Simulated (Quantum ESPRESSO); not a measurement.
**AlAs under changes of volume**

One of the cells (22.675 Å³/atom); the others are scaled copies at fixed shape and fractional positions:

```
As Al
1.0
     0.00000    2.83040    2.83040
     2.83040    0.00000    2.83040
     2.83040    2.83040    0.00000
As Al
1 1
Direct
  0.75000 0.75000 0.75000
  0.00000 0.00000 0.00000
```

* Program: Quantum ESPRESSO 7.5
* Functional: LDA
* Potentials or basis: PseudoDojo 0.4.1 SR LDA standard
* Cutoff: 1088 eV
* Density cutoff: 4354 eV
* k mesh: 8 × 8 × 8
* Occupations: fermi-dirac, width 0.05 eV
* Spin: no spin polarisation

```csv
volume (Å³/atom),energy over the lowest point (meV/atom),pressure (GPa),gap on the mesh (eV)
21.314,?,?,?
21.768,2.45,1.6,1.29
22.221,0.00,-0.1,1.32
22.675,1.92,-1.5,1.35
23.128,7.76,-2.8,1.38
23.582,17.14,-4.0,1.41
24.035,29.68,-5.1,1.39
```

What does the run at 21.314 Å³/atom give?

Energy over the lowest point 9.77 meV/atom; pressure 3.4 GPa; gap on the mesh 1.25 eV.

Worked out: A Birch-Murnaghan fit of order 3 (a polynomial in V^(-2/3)) to the other rows has its minimum at 22.24 Å³/atom with B0 = V·E''(V) = 75 GPa and B' = 4.2. It gives 9.77 meV/atom at 21.314 Å³/atom, against the run's 9.77, and -dE/dV = 3.5 GPa, against 3.4. A parabola through the other rows of the gap, of slope 2.65 eV per unit of ln V there, extrapolates to 1.23 eV, against the run's 1.25.

Energies are extrapolated to zero smearing.

A mesh can miss the band edges. Spin-orbit coupling on As is left out.

Time and hardware: 7 timed runs behind this (LDA single point; inputs of 2 atoms) took 22 to 23 s of wall time each (median 23 s), on one thread of Arm Neoverse V2. Launch command: `OMP_NUM_THREADS=1 pw.x -in pw.in > pw.out`. The hosts were shared, so the times are rough.
